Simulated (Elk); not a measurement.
# Li: the change of interstitial charge with volume per atom

Results calculated with Elk 11.2.3 patched, not measured. All-electron APW+lo DFT of a crystal at fixed atoms; charges and moments inside the muffin-tin spheres and between them, moments signed along the start.

Cell of the first row (space group P6_3/mmc, No. 194):
```
CELL_PARAMETERS angstrom
3.04750 0.00000 0.00000
-1.52370 2.63920 0.00000
0.00000 0.00000 4.98900
ATOMIC_POSITIONS crystal
Li 0.33333 0.66667 0.25000
Li 0.66667 0.33333 0.75000
```

Settings of every row: method all-electron APW+lo; functional PBE; relativity scalar; k mesh 12x12x7; filling fermi-dirac; smearing width 0.0544 eV; radius times cutoff 8; density cutoff 16 1/bohr; wave l max 10; potential l max 7; inner l max 3; radial mesh scale 2; empty states per atom 8; radial step 4; loop limit 120; point nuclei yes; added local orbitals none.

Atom:
```
element  start moment (sign of the seed field)  sphere radius (Å)
     Li                                      0             0.9525
     Li                                      0             0.9525
```

```
row  volume per atom (Å³)  interstitial charge (electrons)
  1                20.063                         1.769235
  2                 20.49                         1.774808
  3                20.704                         1.777487
  4                20.917                                ?
  5                21.131                         1.782665
  6                21.344                         1.785169
  7                21.557                         1.787613
  8                21.771                         1.789988
  9                21.984                         1.792316
 10                22.198                         1.794591
 11                22.625                         1.798986
```

Question: what interstitial charge should row 4 give?

Worked fit of interstitial charge. Take t = volume per atom − 21, in Å³. The shown rows have t = -0.937, -0.51, -0.296, 0.131, 0.344, 0.557, 0.771, 0.984, 1.198, 1.625. Least squares give interstitial charge = 1.7810989 + 0.01204182 × t − 0.00064247 × t² electrons; a straight line predicts inner rows, each left out in turn, worse (root mean square 0.00028 against 1.3e-05 electrons). The rows lie off it by -0.000017, 0.000018, 0.000009, 0.000000, 0.000004, 0.000006, -0.000013, -0.000010, -0.000012, 0.000016 (root mean square 1.2e-05 electrons). The withheld row has t = -0.083, so the fit gives 1.7810989 + 0.01204182 × (-0.083) − 0.00064247 × (-0.083)² = 1.780095 electrons.

The calculation gave 1.780113 electrons. The fit lies 0.000018 electrons (0.061 % of the column's range) below it; its largest miss of a shown row is 0.000018 electrons.

Time and hardware: 11 timed runs behind this (inputs of 2 atoms) took 36 s to 1.9 min of wall time each (median 43 s), on one thread of Intel Xeon 6975P-C (Granite Rapids), where recorded. Launch command of the longest: `OMP_NUM_THREADS=1 elk`. Some hosts were shared with other jobs, which can slow a run.
